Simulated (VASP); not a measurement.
# Hg (I4/mmm) in VASP: equation of state

Aim: energy against volume of Hg in PBE, for its equilibrium volume and stiffness.

Program: VASP 6.6.1. These are calculated values, not measurements. Logs are shortened: lines on timing, memory, paths and dates and some standing lists are left out, and cuts for length are marked.

## Step 1: The crystal as given

It takes space group I4/mmm (No. 139, tetragonal). The conventional cell has a = 3.753 Å, b = 3.753 Å, c = 3.834 Å, α = 90.00°, β = 90.00°, γ = 90.00°. Hg (site symmetry 4/mmm) is surrounded by 12 Hg at 3.27 to 3.75 Å.

## Step 2: Equation of state, PBE, 25.39 Å³/atom (volume scaled by 0.94)

INCAR

```
SYSTEM = Hg
ALGO     = Normal         ! electronic algorithm
EDIFF    = 1E-7           ! SCF threshold, eV
ENCUT    = 520            ! plane-wave cutoff, eV
GGA      = PE             ! functional
ISIF     = 2              ! what is computed and relaxed
ISMEAR   = -1             ! smearing method
LASPH    = .TRUE.         ! aspherical terms in the spheres
LCHARG   = .FALSE.        ! write CHGCAR
LREAL    = .FALSE.        ! projectors in reciprocal space
LWAVE    = .FALSE.        ! write WAVECAR
NBANDS   = 12             ! bands
NELM     = 80             ! most SCF steps
PREC     = Accurate       ! precision mode
SIGMA    = 0.05           ! smearing width, eV
```

KPOINTS

```
k-points
0
G
  10 10 10
  0 0 0
```

POSCAR

```
Hg
1.0
   -1.8384249418      1.8384249418      1.8777145925
    1.8384249418     -1.8384249418      1.8777145925
    1.8384249418      1.8384249418     -1.8777145925
Hg
1
Direct
    0.5000000000      0.5000000000      0.0000000000
```

Potentials or basis: VASP PAW PBE potentials, release 64 (Hg).

Started as:

```bash
$ cat potpaw_PBE.64/Hg/POTCAR > POTCAR
$ mpirun -np 1 vasp_std > vasp.out
```

OUTCAR:

```text
SYSTEM = Hg
   EDIFF = 1E-7
   ENCUT = 520
   GGA = PE
   ISIF = 2
   ISMEAR = -1
   LASPH = .TRUE.
   LREAL = .FALSE.
   NELM = 80
   PREC = Accurate

 ion  position               nearest neighbor table
   1  0.500  0.500  0.000-

  LATTYP: Found a body centered tetragonal cell.
 ALAT       =     3.6768498836
 C/A-ratio  =     1.0213713651

  Lattice vectors:

 A1 = (  -1.8384249418,   1.8384249418,   1.8777145925)
 A2 = (   1.8384249418,  -1.8384249418,   1.8777145925)
 A3 = (   1.8384249418,   1.8384249418,  -1.8777145925)

Analysis of symmetry for initial positions (statically):
=====================================================================
 Subroutine PRICEL returns:
 Original cell was already a primitive cell.

 Routine SETGRP: Setting up the symmetry group for a
 body centered tetragonal supercell.

 Subroutine GETGRP returns: Found 16 space group operations
 (whereof 16 operations were pure point group operations)
 out of a pool of 16 trial point group operations.

The static configuration has the point symmetry D_4h.

Analysis of symmetry for dynamics (positions and initial velocities):
=====================================================================
 Subroutine PRICEL returns:
 Original cell was already a primitive cell.

 Routine SETGRP: Setting up the symmetry group for a
 body centered tetragonal supercell.

 Subroutine GETGRP returns: Found 16 space group operations
 (whereof 16 operations were pure point group operations)
 out of a pool of 16 trial point group operations.

The dynamic configuration has the point symmetry D_4h.

 Subroutine INISYM returns: Found 16 space group operations
 (whereof 16 operations are pure point group operations),
 and found     1 'primitive' translations

----------------------------------------------------------------------------------------

                                     Primitive cell

  volume of cell :      25.3852

  direct lattice vectors                    reciprocal lattice vectors
    -1.838424942  1.838424942  1.877714593     0.000000000  0.271971941  0.266281149
     1.838424942 -1.838424942  1.877714593     0.271971941  0.000000000  0.266281149
     1.838424942  1.838424942 -1.877714593     0.271971941  0.271971941  0.000000000

  length of vectors
     3.207089744  3.207089744  3.207089744     0.380623682  0.380623682  0.384626408

  position of ions in fractional coordinates (direct lattice)
     0.500000000  0.500000000  0.000000000

  ion indices of the primitive-cell ions
   primitive index   ion index
                 1           1

----------------------------------------------------------------------------------------

 KPOINTS: k-points

Automatic generation of k-mesh.
 Grid dimensions read from file:
 generate k-points for:   10   10   10

 Generating k-lattice:

  Cartesian coordinates                     Fractional coordinates (reciprocal lattice)
     0.000000000  0.027197194  0.026628115     0.100000000 -0.000000000  0.000000000
     0.027197194  0.000000000  0.026628115    -0.000000000  0.100000000  0.000000000
     0.027197194  0.027197194  0.000000000     0.000000000  0.000000000  0.100000000

  Length of vectors
     0.038062368  0.038062368  0.038462641

  Shift w.r.t. Gamma in fractional coordinates (k-lattice)
     0.000000000  0.000000000  0.000000000

 Subroutine IBZKPT returns following result:
 ===========================================

 Found    102 irreducible k-points:

 Following reciprocal coordinates:
            Coordinates               Weight
  0.000000  0.000000  0.000000      1.000000
  0.100000 -0.000000  0.000000      8.000000
  0.200000 -0.000000  0.000000      8.000000
  0.300000 -0.000000  0.000000      8.000000
  0.400000 -0.000000  0.000000      8.000000
  0.500000  0.000000 -0.000000      4.000000
[... 42 lines left out ...]
 -0.100000  0.300000  0.100000      8.000000
  0.400000  0.400000  0.100000      4.000000
 [... further k-points ...]
   k-points           NKPTS =    102   k-points in BZ     NKDIM =    102   number of bands    NBANDS=     12
   number of dos      NEDOS =    301   number of ions     NIONS =      1
   total plane-waves  NPLWV =  13824
   dimension x,y,z NGX =    24 NGY =   24 NGZ =   24
   dimension x,y,z NGXF=    48 NGYF=   48 NGZF=   48
   ions per type =               1
   NGX,Y,Z   is equivalent  to a cutoff of  12.44, 12.44, 12.44 a.u.
   NGXF,Y,Z  is equivalent  to a cutoff of  24.88, 24.88, 24.88 a.u.
 SYSTEM =  Hg
   PREC   = accura    normal or accurate (medium, high low for compatibility)
   ISTART =      0    job   : 0-new  1-cont  2-samecut
   ICHARG =      2    charge: 1-file 2-atom 10-const
   ISPIN  =      1    spin polarized calculation?
   LNONCOLLINEAR =      F non collinear calculations
   LSORBIT =      F    spin-orbit coupling
   LASPH  =      T    aspherical Exc in radial PAW
   ENCUT  =  520.0 eV  38.22 Ry    6.18 a.u.   5.96  5.96  5.96*2*pi/ulx,y,z
   NELM   =     80;   NELMIN=  2; NELMDL= -5     # of ELM steps
   EDIFF  = 0.1E-06   stopping-criterion for ELM
   LREAL  =      F    real-space projection
   EDIFFG = 0.1E-05   stopping-criterion for IOM
   NSW    =      0    number of steps for IOM
   IBRION =     -1    ionic relax: 0-MD 1-quasi-New 2-CG
   NFREE  =      0    steps in history (QN), initial steepest desc. (CG)
   ISIF   =      2    stress and relaxation
   ISYM   =      2    0-nonsym 1-usesym 2-fastsym
   POTIM  = 0.5000    time-step for ionic-motion
   TEBEG  =    0.0;   TEEND  =   0.0 temperature during run
   PSTRESS=    0.0 pullay stress
   NELECT =      12.0000    total number of electrons
   NUPDOWN=      -1.0000    fix difference up-down
   EMIN   =  10.00;   EMAX   =-10.00  energy-range for DOS
   EFERMI =   0.00;   METHOD = LEGACY
   ISMEAR =    -1;   SIGMA  =   0.05  broadening in eV -4-tet -1-fermi 0-gaus
   EFERMI_NEDOS =   21; number of points for ismear=-14 and -15
   IALGO  =     38    algorithm
   IMIX   =      4    mixing-type and parameters
     AMIX     =   0.40;   BMIX     =  1.00
     AMIX_MAG =   1.60;   BMIX_MAG =  1.00
  volume/ion in A,a.u.               =      25.39       171.31
  Fermi-wavevector in a.u.,A,eV,Ry     =   1.275288  2.409944 22.127949  1.626358
  Thomas-Fermi vector in A             =   2.408008
   LORBIT       =      0    0 simple, 1 ext, 2 COOP (PROOUT), +10 PAW based schemes
   GGA     = PE    functional components
   LHFCALC =     F    Hartree Fock is set to
   AEXX    =    0.0000 exact exchange contribution
   IVDW    =     0    specifies the selected vdW correction
   LEPSILON=     F    determine dielectric tensor
   LRPA    =     F    only Hartree local field effects (RPA)
 non-spin polarized calculation
  energy-cutoff  :      520.00
  volume of cell :       25.39
 maximum number of plane-waves:       695
   NGX = 11   NGY = 11   NGZ = 11

 number of electron      12.0000003 magnetization

 Free energy of the ion-electron system (eV)
  ---------------------------------------------------
  ext. energy  EPLUGINS =         0.00000000
  ---------------------------------------------------
  free energy    TOTEN  =        -0.14615290 eV

  energy without entropy =       -0.14402198  energy(sigma->0) =       -0.14508744

 E-fermi :   2.1845     XC(G=0): -10.4590

 val. band max:        2.1507645616   @ k =   0.5000   0.5000   0.3000
 cond. band min:       2.2579974326   @ k =  -0.4000   0.5000   0.3000
 fundamental gap:      0.1072328711
 Fermi energy:         2.1845188651

 k-point     1 :       0.0000    0.0000    0.0000
  band No.  band energies     occupation
      1      -6.2702      2.00000
      2      -4.7043      2.00000
      3      -4.7043      2.00000
      4      -4.6532      2.00000
      5      -3.9397      2.00000
      6      -3.8840      2.00000
      7      16.9588      0.00000
      8      17.1458      0.00000
      9      17.1458      0.00000
     10      17.3407      0.00000
     11      17.7102      0.00000
     12      17.7102      0.00000

 k-point     2 :       0.1000   -0.0000    0.0000
  band No.  band energies     occupation
      1      -6.0222      2.00000
      2      -4.7201      2.00000
      3      -4.6816      2.00000
      4      -4.5644      2.00000
      5      -3.9712      2.00000
      6      -3.8923      2.00000
      7      14.7046      0.00000
      8      16.3206      0.00000
      9      16.5779      0.00000
     10      17.1034      0.00000
     11      17.3012      0.00000
     12      17.4446      0.00000

 k-point     3 :       0.2000   -0.0000    0.0000
  band No.  band energies     occupation
      1      -5.4504      2.00000
      2      -4.8151      2.00000
      3      -4.4732      2.00000
      4      -4.2636      2.00000
      5      -4.0301      2.00000
      6      -3.8959      2.00000
      7      10.8657      0.00000
      8      14.7251      0.00000
      9      14.7892      0.00000
     10      16.6870      0.00000
     11      17.2566      0.00000
     12      18.3717      0.00000
[... 526 lines left out ...]
 k-point    39 :       0.4000    0.2000    0.1000
  band No.  band energies     occupation
      1      -5.0542      2.00000
      2      -4.8061      2.00000
      3      -4.1858      2.00000
      4      -3.9192      2.00000
      5      -3.8379      2.00000
      6       0.6296      2.00000
      7       3.5634      0.00000
      8       6.7819      0.00000
      9       9.3548      0.00000
     10      20.5264      0.00000
     11      21.9557      0.00000
     12      22.9361      0.00000

 k-point    40 :       0.5000    0.2000    0.1000
  band No.  band energies     occupation
      1      -5.0258      2.00000
      2      -4.8293      2.00000
      3      -4.3250      2.00000
      4      -3.9395      2.00000
      5      -3.8593      2.00000
      6      -1.0259      2.00000
      7       5.4202      0.00000
      8       8.0679      0.00000
      9       9.7988      0.00000
     10      19.9865      0.00000
     11      21.6965      0.00000
     12      22.5837      0.00000

 [... further k-points ...]
[... 5 lines left out ...]
  --------------------------------------------------------------------------------------
  -------------------------------------------------------------------------------------
  Total        0.4391614      0.4391614      0.5465864      0.0000000     -0.0000000      0.0000000
  in kB       27.7174587     27.7174587     34.4975293      0.0000000     -0.0000000      0.0000000
  external PRESSURE =      29.9774822 kB  Pullay stress =       0.0000000 kB

 VOLUME and BASIS-vectors are now :
 -----------------------------------------------------------------------------
  energy-cutoff  :      520.00
  volume of cell :       25.39
      direct lattice vectors                 reciprocal lattice vectors
    -1.838424942  1.838424942  1.877714593     0.000000000  0.271971941  0.266281149
     1.838424942 -1.838424942  1.877714593     0.271971941  0.000000000  0.266281149
     1.838424942  1.838424942 -1.877714593     0.271971941  0.271971941  0.000000000

 POSITION                                       TOTAL-FORCE (eV/Angst)
 -----------------------------------------------------------------------------------
      0.00000      0.00000      1.87771        -0.000000     -0.000000      0.000000
 -----------------------------------------------------------------------------------
    total drift:                               -0.000000      0.000000      0.000000

  FREE ENERGIE OF THE ION-ELECTRON SYSTEM (eV)
  ---------------------------------------------------
  free  energy   TOTEN  =        -0.1461528977 eV

  energy  without entropy=       -0.1440219837  energy(sigma->0) =       -0.14508744
```

Wall time 14 s (1 thread of Intel Xeon Platinum 8488C (Sapphire Rapids), shared host); peak memory 0.15 GiB.

Results:

| Item | Value |
| --- | --- |
| Free energy | -0.1462 eV |
| Pressure | 3.0 GPa |
| Band gap on the k mesh | none (metal or under the smearing width) |

## Step 3: Equation of state, PBE, 25.93 Å³/atom (volume scaled by 0.96)

INCAR

```
PREC     = Accurate       # precision mode
ENCUT    = 520            # plane-wave cutoff, eV
EDIFF    = 1E-7           # SCF threshold, eV
ISMEAR   = -1             # smearing method
SIGMA    = 0.05           # smearing width, eV
LREAL    = F              # projectors in reciprocal space
LASPH    = T              # aspherical terms in the spheres
NELM     = 100            # most SCF steps
ALGO     = Normal         # electronic algorithm
ISIF     = 2              # what is computed and relaxed
LWAVE    = F              # write WAVECAR
LCHARG   = F              # write CHGCAR
GGA      = PE             # functional
NBANDS   = 12             # bands
```

KPOINTS

```
Automatic mesh
0
Gamma
  10 10 10
```

POSCAR

```
Hg
1.0
   -1.8513720229      1.8513720229      1.8909383704
    1.8513720229     -1.8513720229      1.8909383704
    1.8513720229      1.8513720229     -1.8909383704
Hg
1
Direct
    0.5000000000      0.5000000000      0.0000000000
```

Potentials or basis: VASP PAW PBE potentials, release 64 (Hg).

Started as:

```bash
$ cat potpaw_PBE.64/Hg/POTCAR > POTCAR
$ mpirun -np 1 vasp_std > vasp.out
```

It took 11 s on 1 thread of Intel Xeon Platinum 8488C (Sapphire Rapids), shared host; peak memory 0.15 GiB.

It converged, with:

```yaml
Free_energy: -0.1555 eV
Pressure: 2.4 GPa
Band_gap_on_the_k_mesh: none (metal or under the smearing width)
```

## Step 4: Equation of state, PBE, 26.47 Å³/atom (volume scaled by 0.98)

INCAR

```
  ALGO = Normal
  EDIFF = 1E-7
  ENCUT = 520
  GGA = PE
  ISIF = 2
  ISMEAR = -1
  LASPH = True
  LCHARG = False
  LREAL = False
  LWAVE = False
  NBANDS = 12
  NELM = 100
  PREC = Accurate
  SIGMA = 0.05
```

KPOINTS

```
k-points
0
Gamma
  10 10 10
```

POSCAR

```
Hg
1.0
   -1.8641405093      1.8641405093      1.9039797368
    1.8641405093     -1.8641405093      1.9039797368
    1.8641405093      1.8641405093     -1.9039797368
Hg
1
Direct
    0.5000000000      0.5000000000      0.0000000000
```

Started as:

```bash
$ cat potpaw_PBE.64/Hg/POTCAR > POTCAR
$ mpirun -np 1 vasp_std > vasp.out
```

It took 14 s on 1 thread of Intel Xeon Platinum 8488C (Sapphire Rapids), shared host; peak memory 0.15 GiB.

It converged, with:

```
Free energy            : -0.1631 eV
Pressure               : 1.9 GPa
Band gap on the k mesh : none (metal or under the smearing width)
```

## Step 5: Equation of state, PBE, 27.55 Å³/atom (volume scaled by 1.02)

INCAR

```
PREC = Accurate ; ENCUT = 520
EDIFF = 1E-7 ; ISMEAR = -1
SIGMA = 0.05 ; LREAL = F
LASPH = T ; NELM = 60
ALGO = Normal ; ISIF = 2
LWAVE = F ; LCHARG = F
GGA = PE ; NBANDS = 12
```

KPOINTS

```
regular mesh
0
Gamma
  10 10 10
```

POSCAR

```
Hg
1.0
   -1.8891655157      1.8891655157      1.9295395617
    1.8891655157     -1.8891655157      1.9295395617
    1.8891655157      1.8891655157     -1.9295395617
Hg
1
Direct
    0.5000000000      0.5000000000      0.0000000000
```

Started as:

```bash
$ cat potpaw_PBE.64/Hg/POTCAR > POTCAR
$ mpirun -np 1 vasp_std > vasp.out
```

Wall time 21 s (1 thread of Intel Xeon Platinum 8488C (Sapphire Rapids), shared host); peak memory 0.17 GiB.

It converged, with:

```
Free energy            : -0.1743 eV
Pressure               : 1.2 GPa
Band gap on the k mesh : none (metal or under the smearing width)
```

## Step 6: Equation of state, PBE, 28.09 Å³/atom (volume scaled by 1.04)

INCAR

```
SYSTEM = Hg
PREC = Accurate
ENCUT = 520
EDIFF = 1E-7
ISMEAR = -1
SIGMA = 0.05
LREAL = .False.
LASPH = .True.
NELM = 80
ALGO = Normal
ISIF = 2
LWAVE = .False.
LCHARG = .False.
GGA = PE
NBANDS = 12
```

KPOINTS

```
Automatic mesh
0
Gamma
  10 10 10
  0 0 0
```

POSCAR

```
Hg
1.0
   -1.9014331680      1.9014331680      1.9420693905
    1.9014331680     -1.9014331680      1.9420693905
    1.9014331680      1.9014331680     -1.9420693905
Hg
1
Direct
    0.5000000000      0.5000000000      0.0000000000
```

Potentials or basis: VASP PAW PBE potentials, release 64 (Hg).

Started as:

```bash
$ cat potpaw_PBE.64/Hg/POTCAR > POTCAR
$ mpirun -np 1 vasp_std > vasp.out
```

Wall time 31 s (1 thread of Intel Xeon Platinum 8488C (Sapphire Rapids), shared host); peak memory 0.17 GiB.

It converged, with:

* Free energy: -0.1780 eV
* Pressure: 0.8 GPa
* Band gap on the k mesh: none (metal or under the smearing width)

## Step 7: Equation of state, PBE, 28.63 Å³/atom (volume scaled by 1.06)

INCAR

```
PREC = Accurate
ENCUT = 520
EDIFF = 1E-7
ISMEAR = -1
SIGMA = 0.05
LREAL = False
LASPH = True
NELM = 80
ALGO = Normal
ISIF = 2
LWAVE = False
LCHARG = False
GGA = PE
NBANDS = 12
```

KPOINTS

```
regular mesh
0
Gamma
  10 10 10
```

POSCAR

```
Hg
1.0
   -1.9135445338      1.9135445338      1.9544395928
    1.9135445338     -1.9135445338      1.9544395928
    1.9135445338      1.9135445338     -1.9544395928
Hg
1
Direct
    0.5000000000      0.5000000000      0.0000000000
```

Started as:

```bash
$ cat potpaw_PBE.64/Hg/POTCAR > POTCAR
$ mpirun -np 1 vasp_std > vasp.out
```

It took 24 s on 1 thread of Intel Xeon Platinum 8488C (Sapphire Rapids), shared host; peak memory 0.17 GiB.

It converged, with:

| Item | Value |
| --- | --- |
| Free energy | -0.1805 eV |
| Pressure | 0.5 GPa |
| Band gap on the k mesh | none (metal or under the smearing width) |

## Step 8: Equation of state, PBE

No new run: the results of the series are fitted here.

What came out:

```
Equilibrium volume                        : 29.96 Å³/atom (rough: see the caveat)
Bulk modulus at fixed shape and positions : 12.5 GPa (rough)
```

Energy against volume, from the lowest point:
| volume (Å³/atom) | energy (meV/atom) |
| --- | --- |
| 25.385 | 34.40 |
| 25.925 | 25.03 |
| 26.465 | 17.44 |
| 27.006 | 11.25 |
| 27.546 | 6.30 |
| 28.086 | 2.58 |
| 28.626 | 0.00 |

Caveat: the fit is doubtful: noisy points or a state that changes with volume; the minimum lies near or beyond the end of the volumes run; the cell was scaled at fixed shape and fractional positions, which overstates the stiffness of a crystal with free parameters, most of all of layers and chains.
